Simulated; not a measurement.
## Two states of CrF3

```
Cr F
1.0
     0.00000    2.68717    8.81187
    -2.32716   -1.34359    8.81187
     2.32716   -1.34359    8.81187
Cr F
4 12
Direct
  0.00000 0.00000 0.00000
  0.50000 0.50000 0.50000
  0.25000 0.25000 0.25000
  0.75000 0.75000 0.75000
  0.12500 0.46500 0.78500
  0.62500 0.96500 0.28500
  0.28500 0.62500 0.96500
  0.78500 0.12500 0.46500
  0.46500 0.78500 0.12500
  0.96500 0.28500 0.62500
  0.37500 0.03500 0.71500
  0.87500 0.53500 0.21500
  0.21500 0.87500 0.53500
  0.71500 0.37500 0.03500
  0.03500 0.71500 0.37500
  0.53500 0.21500 0.87500
```

Method: PBE, with U_eff = 2.63 eV on Cr d (all-electron-ortho-atomic projectors); PAW, plane waves to 420 eV, 5×5×5 Γ-centred mesh, gaussian occupations (width 0.1499 eV), atoms fixed.

State A: Cr1 up, Cr2 down, Cr3 up, Cr4 down (collinear spin). State B: Cr1 up, Cr2 up, Cr3 up, Cr4 up (collinear spin).

**Question.** Which state is lower, and how do they differ?

**Answer.** They are level within 1 meV an atom.

```tsv
state	free energy (meV/atom)	largest moment in a small sphere (μB)	net moment (μB/cell)	gap on mesh (eV)	pressure (GPa)	largest force (eV/Å)
A	0.6	2.36	0.00	3.13	14.8	0.28
B	0.0	2.38	12.00	2.67	15.0	0.26
```

Origin: a database entry at a rescaled volume. Caveats: an odd or shifted mesh can miss the band edges, so this level's true gap may be smaller; atoms or cell far from equilibrium.

Of two timed runs behind this (inputs of 16 atoms), the shorter took 54 s of wall time and the longer 72 s, on 2 threads (processor not recorded). The program was a development build.
